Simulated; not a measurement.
# CdSe (Cadmoselite) (P6_3mc): a series of runs

The runs below take CdSe (Cadmoselite) through density of states, projected density of states, band structure, with PBEsol, PBE exchange only, rPW86-PBE.

Everything below comes from runs of the program. Logs are shortened: lines on timing, memory, paths and dates and some standing lists are left out, and cuts for length are marked.

**Measured values to compare with.**

From a printed reference work, data compilation, for a bulk crystal of CdSe at 2 K: band gap 1.841 eV.

How close the calculation comes is told below.

## Step 1: The crystal as given

Symmetry: P6_3mc, No. 186, hexagonal system. The conventional cell has a = 4.300 Å, b = 4.300 Å, c = 7.020 Å, α = 90.00°, β = 90.00°, γ = 120.00°. Around Cd (site symmetry 3m) lie 4 Se at 2.61 to 2.70 Å. Se (site symmetry 3m) has 4 Cd at 2.61 to 2.70 Å as nearest neighbours.

## Step 2: Density of states, PBEsol, non-collinear spin, antiferromagnetic start

File input.yaml:

```yaml
crystal:
  lattice:
    - [4.3, 0.0, 0.0]
    - [-2.15, 3.7239092363, 0.0]
    - [0.0, 0.0, 7.02]
  atoms:
    - { symbol: Cd, position: [0.6666666667, 0.3333333333, 0.5], spin: 0.501, spin_axis: [0.707107, 0.707107, 0.0] }
    - { symbol: Cd, position: [0.3333333333, 0.6666666667, 0.0], spin: 0.501, spin_axis: [-0.707107, -0.707107, 0.0] }
    - { symbol: Se, position: [0.6666666667, 0.3333333333, 0.885] }
    - { symbol: Se, position: [0.3333333333, 0.6666666667, 0.385] }
kpoints:
  mp_grid: { grid: [5, 5, 3] }
scf:
  occupations: { method: methfessel_paxton, width: 0.1 }
hamiltonian:
  xc: pbesol
  pseudopotentials:
    kind: all_electron
    lapw: { basis_error: 0.001 }
    nuclear_model: point
magnetization:
  noncollinear: true
output:
  forces: true
  stress: true
  eigenvalues: true
  dos: { projected: false, de: 0.2, e_range: [-10, 8] }
```

Potentials or basis: all-electron LAPW, point nuclei.

The run is started by

```
dft run input.yaml --threads 2 --pin off --max-ram 6144MiB --backend cpu --events-out ev --progress --plain --runs-dir out
```

Log:

```text
Warning: RAYON_NUM_THREADS=2 ignored (pool sized by the plan → 2); use --threads N
LAPW: plane waves up to 8.559 Å⁻¹, error target 1.0e-3 eV per atom; small_component_spin mean_spin; Se in spheres of 1.255 Å, 24 of its electrons in bands, Dirac shells []; Cd in spheres of 1.356 Å, 20 of its electrons in bands, Dirac shells [] (how accurate: hamiltonian.pseudopotentials.lapw.basis_error, Limitations)
Engine: dft, aarch64-unknown-linux-gnu
Pseudopotentials: kind: all_electron
Pseudopotential: Cd, LAPW, valence charge 20, lapw/all_electron/scalar/Cd, Koelling and Harmon's equation, point nucleus
Pseudopotential: Se, LAPW, valence charge 24, lapw/all_electron/scalar/Se, Koelling and Harmon's equation, point nucleus
Functional definition: PBEsol
  exchange = pbesol_x
  correlation = pbesol_c
this run first makes a single point of its starting geometry on two collinear spin channels, or without spin where it has no moments, for its own SCFs to start from. `scf.lower_state_search: off` leaves that single point out
Crystal: 4 atoms, lattice volume = 112.410 Å³
Basis set: ecut = 279.0852508967278 eV, 1165 PW (Γ), exchange–correlation at level 2
Bands: 54, of which v1, the nominal top of the filled ones, is band 44 counted from 1 (43 counted from 0)
Symmetry: 6 space group operations
Space group: P3m1 (ITA 156), of the structure as read, at distance tolerance 4.8e-5 Å
Magnetic group: BNS 186.206 (UNI 1436), of the structure as read, at distance tolerance 4.8e-5 Å
k-points: 12 of 75 (time reversal used)
Non-local potential: Cd, projectors of the file, none
Non-local potential: Se, projectors of the file, none
Initial density: superposition of atomic densities (chi_scale 0.1, normalization cell, long waves kept (reshape's long-wave potential 0.00 eV rms))
Starting moments: Σ|m| = 1.002 μB on 2 of 4 sites
Starting magnetic order: altermagnet, g-wave, bulk spin-momentum locking; spin-degenerate planes through Γ normal to [0 0 1], [1 -1 0], [1 2 0], [2 1 0] of the run's lattice
Initial wavefunctions: plane waves of lowest kinetic energy (no species holds an atomic orbital)
Functional: x = pbesol(κ = 0.804, μ = 0.12345679012345678), c = pbesol(β = 0.046)
iter 1 solved again at ethr=2.09e-3 eV; its pass at ethr=1.00e-1 eV (dr2=1.84e0 eV) is discarded
SCF iter   1: F=—  HF=-436502.518633 eV  |F-HF|=—  |Δ(HF+E_count)|=         —  Δρ=1.65e-2 (↑1.65e-2 ↓1.65e-2)  dr2=1.84e0  dr2_m=7.67e-2  M=0.000 μB ∫|m|=0.056 μB  β_m=0.30  ethr=2.09e-3  ⟨swp⟩=2.0  Hψ=8128  notcnv=0
preconditioner: auto → Resta (q_TF=auto, 2.619 Å⁻¹)  ε∞=3.9  [insulator: Δε(μ)=1.013 eV  Ē_g=12.419 eV  σ=0.100 eV  W_gap=1.00  n_scr=34 (ndim 8)  ℏωp=21.0 eV  f_vac=0.219  D(μ)=-0.00/eV (n_scr^D=0)  ε∞_Penn≈3.9]
spin=Collinear: Resta preconditioning applied to the charge; magnetization (m = ρ↑ − ρ↓) channel mixes plain (no charge-response kernel on spin).
SCF iter   2: F=—  HF=-436502.063524 eV  |F-HF|=—  |Δ(HF+E_count)|=   4.55e-1  S|Δr|=    0.00e0  Δρ=1.11e-2 (↑1.11e-2 ↓1.11e-2)  dr2=7.93e-1  dr2_m=3.86e-2  M=0.000 μB ∫|m|=0.042 μB  β_m=0.30  ethr=2.09e-3  ⟨swp⟩=2.1  Hψ=3914  notcnv=0
[... 27 lines left out ...]
spin=Noncollinear: Resta preconditioning applied to the charge; magnetization (m_x, m_y, m_z) channels mix plain (no charge-response kernel on spin).
SCF iter   2: F=-436501.847352 eV  HF=-436501.847352 eV  |F-HF|=1.75e-10  |Δ(HF+E_count)|=   2.61e-8  S|Δr|=    0.00e0  Δρ=2.40e-7  dr2=1.06e-10  dr2_m=2.04e-12  ethr=1.71e-11 (applied; sched 1.00e-12)  |M|=4.39e-22 ∫|m|=4.06e-6 μB  ⟨swp⟩=3.8  Hψ=3658  notcnv=0
SCF 2 converged in 2 iterations: F = -436501.847352 eV  dr2 = 1.06e-10
WARN: the starting moments were not kept: the SCF closed with an absolute magnetisation of 4.0e-6 μB, where they sum to 1.002 μB in size (2 sites). That is at most 0.1 of that sum. Measured as dr2_m measures the in/out step, that magnetisation stands 2.7e-13 eV from none, at or under the dr2_threshold of 1.0e-7 eV: it is no larger than a step whose dr2_m would equal this threshold. The system may hold no moment; this SCF shows only that its start led to no more than that. This SCF took its magnetisation from a saved state (the deck's checkpoint.read, a session's seed or a resume), or from the single point or search that the run made first, and not from the starting moments. Where the run's atoms have moved since that state, how it is taken is a key of its own (checkpoint.density_extrapolation: follow_atoms, where typed, takes the whole of its magnetisation to them with its atoms, but for some exceptions; the density_extrapolation keyword of a session's seed is the same key). To be rid of a resumed run's state, run its deck in a fresh run directory. To be rid of the state of a single point that the run made first, give starting moments in the input or, where a deck that gives them still makes one, type scf.lower_state_search: off. To try another start, run it without that state.
SCF converged after 2 iterations
Stability not checked: this state was not tested for a lower state beside it, because cold or Methfessel-Paxton smearing, or corrected tetrahedra, fill the levels in a way that the test cannot read (fill_not_monotonic; see scf.lower_state_search)
Magnetization: |M| = 0.0000 μB,  M = (+0.0000, +0.0000, +0.0000) μB
Absolute magnetization: 0.0000 μB (∫|m|)
Moment direction: held on its axis by an average over the rotations of spin about it
  site 0: m = (-0.0000, -0.0000, -0.0000) μB, |m| = 0.0000 μB  (R = 1.36 Å)
  site 1: m = (+0.0000, +0.0000, +0.0000) μB, |m| = 0.0000 μB  (R = 1.36 Å)
  site 2: m = (-0.0000, -0.0000, -0.0000) μB, |m| = 0.0000 μB  (R = 1.26 Å)
  site 3: m = (+0.0000, +0.0000, +0.0000) μB, |m| = 0.0000 μB  (R = 1.26 Å)
Free energy (F): -436501.847352 eV
Harris-Foulkes:  -436501.847352 eV  (|F-HF|=1.75e-10)
Internal energy: -436501.847357 eV  (E = F + TS)
E sigma→0 (E₀):  -436501.847353 eV
Entropy (-TS):   0.000005 eV (0.001 meV/atom)
Fermi energy:    8.340408 eV
Step filling:    the computed levels leave a gap of 0.5746 eV = 5.7 smearing widths at the electron count; against every level under it full and every level over it empty, smearing changes F+E_penalty+E_count by +2.73e-4 meV and its σ→0 estimate by -9.16e-4 meV
--- Per-component energies (eV) ---
  E_band       = -4190.866936
  E_kinetic    = 454096.661459
  E_xc         = -12977.303311
  E_electrostatic = -877621.205505  (all electrons and nuclei)
  E_smearing   = 0.000005  (= −TS)
  E_closure    = 0.000000  (closes the sum)
  E_atoms      = -436489.529113  (free atoms, spherical and without spin; not in F)
  Σ components = -436501.847352   (vs F -436501.847352, Δ=0.00e0)
  Basis errors (estimates in eV, not in F): energy 4.4e-4 per atom: plane waves 4.0e-4 (2.4e-4 summed), levels above the bands 0.0e0, relativity 2.1e-8, radial functions 3.6e-5, core shells 9.9e-7; eigenvalues (radial functions only) 1.2e-6; not estimated: angular momenta, meshes, grids; target (lapw.basis_error) 1.0e-3; muffin-tin radii Se 1.255 Å, Cd 1.356 Å
--- Forces (eV/Å), atoms counted from 1 ---
  atom   1  Cd    -0.00000000    -0.00000000     0.26855510
  atom   2  Cd     0.00000000     0.00000000     0.26855510
  atom   3  Se    -0.00000000    -0.00000000    -0.26855500
  atom   4  Se     0.00000000     0.00000000    -0.26855500
  max |Σ_I F_I| component: 2.10e-7 eV/Å
--- Stress (GPa, compression-positive) ---
        0.833632       0.000000      -0.000000
       -0.000000       0.833632       0.000000
        0.000000      -0.000000      -1.055514
  P = ⅓ Tr σ = 0.2039 GPa (2.039 kbar)
--- Band table (eV; the first three rows and the last of 10) ---
  k-point 0: bands = ["-198.5473", "-198.5473", "-198.5473", "-198.5473", "-138.2108", "-138.2108", "-138.2108", "-138.2108", "-138.2108", "-138.2108", "-138.2108", "-138.2108", "-138.2028", "-138.2028", "-138.2028", "-138.2028", "-93.4636", "-93.4636", "-93.4636", "-93.4636", "-54.5586", "-54.5586", "-54.5584", "-54.5584", "-54.5576", "-54.5576", "-54.5576", "-54.5576", "-54.5576", "-54.5576", "-54.5576", "-54.5576", "-38.6475", "-38.6475", "-38.6475", "-38.6475", "-38.6475", "-38.6475", "-38.6475", "-38.6475", "-38.6386", "-38.6386", "-38.6385", "-38.6385", "-38.6385", "-38.6385", "-38.6385", "-38.6385", "-38.6384", "-38.6384", "-38.6384", "-38.6384", "-4.5780", "-4.5780", "-4.2035", "-4.2035", "0.1278", "0.1278", "0.1278", "0.1278", "0.1836", "0.1836", "0.1836", "0.1836", "0.1918", "0.1918", "0.4914", "0.4914", "0.4914", "0.4914", "0.5573", "0.5573", "0.5573", "0.5573", "0.8360", "0.8360", "3.7531", "3.7531", "7.3186", "7.3186", "7.3186", "7.3186", "8.0312", "8.0312", "8.0446", "8.0446", "8.0446", "8.0446", "8.6192", "8.6192", "10.0576", "10.0576", "13.8522", "13.8522", "13.8522", "13.8522", "14.1059", "14.1059", "14.9714", "14.9714", "14.9714", "14.9714", "15.6202", "15.6202", "17.2653", "17.2653"]
  k-point 1: bands = ["-198.5473", "-198.5473", "-198.5473", "-198.5473", "-138.2108", "-138.2108", "-138.2108", "-138.2108", "-138.2108", "-138.2108", "-138.2108", "-138.2108", "-138.2028", "-138.2028", "-138.2028", "-138.2028", "-93.4636", "-93.4636", "-93.4636", "-93.4636", "-54.5586", "-54.5586", "-54.5584", "-54.5584", "-54.5576", "-54.5576", "-54.5576", "-54.5576", "-54.5576", "-54.5576", "-54.5576", "-54.5576", "-38.6475", "-38.6475", "-38.6475", "-38.6475", "-38.6475", "-38.6475", "-38.6475", "-38.6475", "-38.6386", "-38.6386", "-38.6385", "-38.6385", "-38.6385", "-38.6385", "-38.6385", "-38.6385", "-38.6384", "-38.6384", "-38.6384", "-38.6384", "-4.4840", "-4.4840", "-4.2962", "-4.2962", "0.1386", "0.1386", "0.1386", "0.1386", "0.1665", "0.1665", "0.1665", "0.1665", "0.2675", "0.2675", "0.5105", "0.5105", "0.5105", "0.5105", "0.5435", "0.5435", "0.5435", "0.5435", "0.5546", "0.5546", "4.6092", "4.6092", "6.3586", "6.3586", "7.4890", "7.4890", "7.4890", "7.4890", "7.8512", "7.8512", "7.8512", "7.8512", "9.9955", "9.9955", "10.2268", "10.2268", "13.5294", "13.5294", "14.0065", "14.0065", "14.0065", "14.0065", "14.4814", "14.4814", "14.5341", "14.5341", "14.5341", "14.5341", "17.4988", "17.4988"]
  k-point 2: bands = ["-198.5473", "-198.5473", "-198.5473", "-198.5473", "-138.2108", "-138.2108", "-138.2108", "-138.2108", "-138.2108", "-138.2108", "-138.2108", "-138.2108", "-138.2028", "-138.2028", "-138.2028", "-138.2028", "-93.4636", "-93.4636", "-93.4636", "-93.4636", "-54.5586", "-54.5586", "-54.5584", "-54.5584", "-54.5577", "-54.5577", "-54.5576", "-54.5576", "-54.5576", "-54.5576", "-54.5576", "-54.5576", "-38.6476", "-38.6476", "-38.6476", "-38.6476", "-38.6475", "-38.6475", "-38.6475", "-38.6475", "-38.6386", "-38.6386", "-38.6385", "-38.6385", "-38.6385", "-38.6385", "-38.6385", "-38.6385", "-38.6384", "-38.6384", "-38.6384", "-38.6384", "-4.4580", "-4.4580", "-4.1473", "-4.1473", "0.1754", "0.1754", "0.1919", "0.1919", "0.2453", "0.2453", "0.2474", "0.2474", "0.2587", "0.2587", "0.4701", "0.4701", "0.4914", "0.4914", "0.5227", "0.5227", "0.5643", "0.5643", "0.8975", "0.8975", "3.9747", "3.9747", "5.9070", "5.9070", "6.2715", "6.2715", "6.8635", "6.8635", "7.7430", "7.7430", "7.7539", "7.7539", "10.2357", "10.2357", "11.2571", "11.2571", "13.1579", "13.1579", "14.0309", "14.0309", "14.4075", "14.4075", "14.9934", "14.9934", "15.0577", "15.0577", "15.8689", "15.8689", "16.0937", "16.0937"]
  k-point 9: bands = ["-198.5473", "-198.5473", "-198.5473", "-198.5473", "-138.2108", "-138.2108", "-138.2108", "-138.2108", "-138.2108", "-138.2108", "-138.2108", "-138.2108", "-138.2028", "-138.2028", "-138.2028", "-138.2028", "-93.4636", "-93.4636", "-93.4636", "-93.4636", "-54.5585", "-54.5585", "-54.5585", "-54.5585", "-54.5578", "-54.5578", "-54.5578", "-54.5578", "-54.5577", "-54.5577", "-54.5577", "-54.5577", "-38.6476", "-38.6476", "-38.6476", "-38.6476", "-38.6475", "-38.6475", "-38.6475", "-38.6475", "-38.6385", "-38.6385", "-38.6385", "-38.6385", "-38.6384", "-38.6384", "-38.6384", "-38.6384", "-38.6384", "-38.6384", "-38.6384", "-38.6384", "-4.1269", "-4.1269", "-4.0898", "-4.0898", "0.2644", "0.2644", "0.2955", "0.2955", "0.3331", "0.3331", "0.3413", "0.3413", "0.4643", "0.4643", "0.4824", "0.4824", "0.5151", "0.5151", "0.5329", "0.5329", "0.8769", "0.8769", "0.9328", "0.9328", "3.8071", "3.8071", "3.9859", "3.9859", "5.5411", "5.5411", "6.1570", "6.1570", "6.5398", "6.5398", "6.9804", "6.9804", "11.4863", "11.4863", "12.1140", "12.1140", "13.2370", "13.2370", "13.3912", "13.3912", "14.0158", "14.0158", "15.1822", "15.1822", "16.1714", "16.1714", "16.5630", "16.5630", "17.6327", "17.6327"]
```

It took 78 s on 2 threads of Arm Neoverse V2, shared host; peak memory 0.9 GiB.

What came out:

| Quantity | Value |
| --- | --- |
| Free energy | -436501.8474 eV |
| Pressure | 0.2 GPa |
| Largest force | 0.269 eV/Å |
| Band gap on the k mesh | 0.57 eV, direct |
| Net moment | 0.00 μB per cell |
| Absolute moment | 0.00 μB per cell |

Forces on the atoms (eV/Å):
```
Cd   0.000  0.000  0.269
Cd   0.000  0.000  0.269
Se   0.000  0.000 -0.269
Se   0.000  0.000 -0.269
```

Stress tensor (GPa, compression positive):
```
 0.83  0.00  0.00
 0.00  0.83  0.00
 0.00  0.00 -1.06
```

States per cell in windows of 0.5 eV (zero at the valence-band top; states under -8 eV left out):
| from (eV) | total |
| --- | --- |
| -8.0 | 13.01 |
| -7.5 | 6.99 |
| -7.0 | 0.00 |
| -6.5 | 0.00 |
| -6.0 | 0.00 |
| -5.5 | 0.00 |
| -5.0 | 0.00 |
| -4.5 | 1.18 |
| -4.0 | 1.66 |
| -3.5 | 0.53 |
| -3.0 | 0.66 |
| -2.5 | 1.25 |
| -2.0 | 2.08 |
| -1.5 | 2.20 |
| -1.0 | 1.94 |
| -0.5 | 0.51 |
| 0.0 | 0.00 |
| 0.5 | 0.00 |
| 1.0 | 0.01 |
| 1.5 | 0.04 |
| 2.0 | 0.18 |
| 2.5 | 0.75 |
| 3.0 | 1.32 |
| 3.5 | 1.10 |
| 4.0 | 0.59 |
| 4.5 | 1.02 |
| 5.0 | 2.25 |
| 5.5 | 0.77 |
| 6.0 | 1.53 |
| 6.5 | 1.88 |
| 7.0 | 1.65 |
| 7.5 | 1.25 |

Moments on the atoms (μB; x, y, z):
```
Cd  0.00 0.00 0.00
Cd  0.00 0.00 0.00
Se  0.00 0.00 0.00
Se  0.00 0.00 0.00
```

Caveat: the program listed the state as in doubt; the starting moments weren't kept.

## Step 3: Projected density of states, PBE exchange only (cell strained at random at fixed volume)

File input.yaml:

```yaml
crystal:
  lattice: { a: 4.2040208004, b: 4.317286486, c: 7.063539169, alpha: 90.0058550977, beta: 89.6554314722, gamma: 118.7374032646 }
  atoms:
    - { symbol: Cd, position: [0.6666666667, 0.3333333333, 0.5] }
    - { symbol: Cd, position: [0.3333333333, 0.6666666667, 0.0] }
    - { symbol: Se, position: [0.6666666667, 0.3333333333, 0.885] }
    - { symbol: Se, position: [0.3333333333, 0.6666666667, 0.385] }
kpoints:
  mp_grid: { grid: [7, 7, 4] }
  band_path:
    path: [[0.0, 0.0, -0.5], [0.0, 0.0, 0.0], [0.0, -0.5, 0.0]]
    npoints: 12
scf:
  occupations: { method: fermi_dirac, width: 0.1 }
hamiltonian:
  xc: { exchange: pbe, correlation: none }
  pseudopotentials: { kind: all_electron, lapw: { basis_error: 0.001 } }
output:
  forces: true
  stress: true
  eigenvalues: true
  fatbands: false
  dos: { projected: true, de: 0.2, e_range: [-10, 10] }
  populations: true
```

Potentials or basis: all-electron LAPW, scalar-relativistic.

The run is started by

```
dft run input.yaml --threads 2 --pin off --max-ram 6144MiB --backend cpu --events-out ev --progress --plain --runs-dir out
```

Wall time 2.1 min (2 threads of Arm Neoverse V2, shared host); peak memory 1 GiB.

Results (log left out):

```yaml
Free_energy: -436493.9162 eV
Pressure: 11.1 GPa
Largest_force: 0.566 eV/Å
Band_gap_on_the_k_mesh: 0.58 eV, direct
Band_gap_along_the_path: 0.58 eV, direct
Loewdin_charges: Cd +1.23; Se -1.05 e
```

Forces on the atoms (eV/Å):
```
Cd   0.029 -0.332  0.421
Cd  -0.097  0.304  0.419
Se   0.105 -0.348 -0.419
Se  -0.036  0.377 -0.421
```

Stress tensor (GPa, compression positive):
```
13.83 -0.31 -0.13
-0.31 10.68 -0.06
-0.13 -0.06  8.85
```

Levels at the corners of the path, in eV from the valence-band top:
| point | band 40 | band 41 | band 42 | band 43 | band 44 | band 45 | band 46 | band 47 | band 48 | band 49 |
| --- | --- | --- | --- | --- | --- | --- | --- | --- | --- | --- |
| X | -2.66 | -0.49 | -0.49 | -0.36 | -0.36 | 2.22 | 2.22 | 5.73 | 5.74 | 6.08 |
| Γ | -0.82 | -0.69 | -0.14 | -0.12 | 0.00 | 0.58 | 2.06 | 5.70 | 5.97 | 6.01 |
| Y | -3.81 | -2.69 | -1.74 | -1.28 | -0.77 | 3.21 | 3.51 | 4.72 | 5.90 | 6.83 |

States per cell in windows of 0.5 eV (zero at the valence-band top; states under -8 eV left out):
```
from (eV)  total  Cd2 4d  Cd1 4d  Se3 4p  Se4 4p  Cd2 5s  Cd1 5s
     -8.0  16.09    7.78    7.78    0.24    0.24    0.02    0.02
     -7.5   3.78    1.76    1.76    0.02    0.02    0.02    0.02
     -7.0   0.07    0.03    0.03    0.00    0.00    0.00    0.00
     -6.5   0.00    0.00    0.00    0.00    0.00    0.00    0.00
     -6.0   0.00    0.00    0.00    0.00    0.00    0.00    0.00
     -5.5   0.00    0.00    0.00    0.00    0.00    0.00    0.00
     -5.0   0.00    0.00    0.00    0.00    0.00    0.00    0.00
     -4.5   1.18    0.01    0.01    0.37    0.37    0.20    0.20
     -4.0   1.64    0.03    0.03    0.51    0.51    0.24    0.24
     -3.5   0.56    0.02    0.02    0.17    0.17    0.07    0.07
     -3.0   0.68    0.01    0.01    0.27    0.27    0.04    0.04
     -2.5   1.39    0.03    0.03    0.60    0.60    0.03    0.03
     -2.0   1.83    0.04    0.04    0.82    0.82    0.02    0.02
     -1.5   2.64    0.06    0.06    1.19    1.19    0.01    0.01
     -1.0   1.65    0.04    0.04    0.75    0.75    0.00    0.00
     -0.5   0.43    0.01    0.01    0.20    0.20    0.00    0.00
      0.0   0.00    0.00    0.00    0.00    0.00    0.00    0.00
      0.5   0.00    0.00    0.00    0.00    0.00    0.00    0.00
      1.0   0.01    0.00    0.00    0.00    0.00    0.00    0.00
      1.5   0.05    0.00    0.00    0.01    0.01    0.01    0.01
      2.0   0.17    0.00    0.00    0.02    0.02    0.05    0.05
      2.5   0.65    0.00    0.00    0.08    0.08    0.16    0.16
      3.0   1.46    0.00    0.00    0.18    0.18    0.33    0.33
      3.5   1.20    0.00    0.00    0.15    0.15    0.25    0.25
      4.0   0.44    0.00    0.00    0.06    0.06    0.08    0.08
      4.5   0.80    0.00    0.00    0.04    0.04    0.04    0.04
      5.0   2.15    0.00    0.00    0.09    0.09    0.09    0.09
      5.5   0.91    0.00    0.00    0.03    0.03    0.04    0.04
      6.0   1.63    0.00    0.00    0.03    0.03    0.02    0.02
      6.5   1.67    0.00    0.00    0.03    0.03    0.02    0.02
      7.0   1.48    0.00    0.00    0.02    0.02    0.02    0.02
      7.5   1.67    0.00    0.00    0.02    0.02    0.02    0.02
```

(Continued in part 2 of 2.)
